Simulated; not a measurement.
Si3N4 — electric field gradients

The cell is a structure deposited in the COD, its atoms then relaxed with PBE in this cell.

Space group P31c (No. 159); a = 7.7696, c = 5.6318 Å, γ = 120.00°.

```csv
site,Wyckoff,site symmetry,x,y,z
Si1,6c,1,0.0823,0.5120,0.6910
Si7,6c,1,0.2535,0.1675,0.4841
N13,2a,3..,0.0000,0.0000,0.4851
N15,2b,3..,0.3333,0.6667,0.6331
N17,6c,1,0.6557,0.6101,0.4639
N23,6c,1,0.3158,0.3186,0.7309
```

One atom of each set is listed.

The numbers come from a DFT calculation (r2SCAN, plane waves and PAW, scalar-relativistic, 500 eV cutoff, Γ-centred 4×4×5 k-points, Fermi–Dirac smearing 0.02 eV).

C_Q = eQV_zz/h, which is 24.18 MHz for Q = 1 b and V_zz = 10²¹ V/m²; η = (V_xx − V_yy)/V_zz. ν_Q = 3|C_Q|/[2I(2I − 1)].

¹⁴N: I = 1, Q = 20.44 mb. Q values from Pyykkö, Mol. Phys. 116, 1328 (2018).

```json
{"site": "N13", "atoms": "2", "first shell": "3 Si at 1.74 Å", "C_Q (MHz)": "-2.79", "η": "0.00", "ν_Q (MHz)": "4.18"}
{"site": "N15", "atoms": "2", "first shell": "3 Si at 1.73 Å", "C_Q (MHz)": "-1.86", "η": "0.00", "ν_Q (MHz)": "2.80"}
{"site": "N17", "atoms": "6", "first shell": "3 Si at 1.74–1.75 Å", "C_Q (MHz)": "-2.25", "η": "0.12", "ν_Q (MHz)": "3.38"}
{"site": "N23", "atoms": "6", "first shell": "3 Si at 1.73–1.75 Å", "C_Q (MHz)": "-2.21", "η": "0.11", "ν_Q (MHz)": "3.31"}
```

An axis of threefold or higher order runs through N13 and N15, so V_zz lies along it and η is zero. At N17 and N23 V_zz stands upright on the plane through its three neighbours (within 4°) in each case.

Si has no stable isotope with a ground-state quadrupole moment in the table, so these sites are left out.

The database entry as given showed forces above 3 eV/Å or a pressure above 30 GPa, though relaxing it moves no atom far.

The run behind this (28 atoms in its input) took 1.9 min of wall time on one thread of Arm Neoverse V2. Command: `dft run input.yaml --threads 1 --pin off --max-ram 2560MiB --backend cpu --events-out ev --progress --plain --runs-dir out`. The host was shared with other jobs. The program was a development build.
